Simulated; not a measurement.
The system is MgSe.

```
CELL_PARAMETERS angstrom
0.00000 2.72550 2.72550
2.72550 0.00000 2.72550
2.72550 2.72550 0.00000
ATOMIC_POSITIONS crystal
Se 0.50000 0.50000 0.50000
Mg 0.00000 0.00000 0.00000
```

Base run:

* Program: an electronic-structure code
* Functional: PBEsol
* Potentials or basis: all-electron LAPW, scalar-relativistic
* Cutoff: 192 eV
* Density cutoff: 767 eV
* Basis error allowed: 0.001 eV/atom
* k mesh: 8 × 8 × 8
* Occupations: fermi-dirac, width 0.05 eV
* Spin: no spin polarisation

Its results: band gap on the k mesh 1.77 eV, indirect (least direct gap 2.50 eV); pressure -0.1 GPa.

Question: After a change of settings the same cell gave: band gap on the k mesh 2.50 eV, indirect (least direct gap 3.53 eV); pressure 0.8 GPa. Which change was it?
A. potentials or basis from all-electron LAPW, scalar-relativistic to all-electron PAW datasets made for the crystal; k mesh from 8 × 8 × 8 to 6 × 6 × 6
B. functional from PBEsol to LDA
C. functional from PBEsol to r2SCAN
D. functional from PBEsol to PBE; occupations from fermi-dirac, width 0.05 eV to gaussian, width 0.1 eV

Answer: C.

r2SCAN gives the wider gap, since meta-GGAs in the generalised Kohn-Sham scheme recover part of the derivative discontinuity.

Not every run made on this cell is shown here.

Wall times with 2 atoms in the input: PBEsol single point (2 runs), 1.1 to 2.4 s each on 1 to 2 threads; PBE single point, 3.7 s on one thread; LDA band structure, 6.7 s on one thread; r2SCAN band structure, 8.4 s on one thread. They ran on various Arm Neoverse and Intel Xeon processors. This isn't a like-for-like benchmark. The hosts were shared with other jobs. The program was a development build.
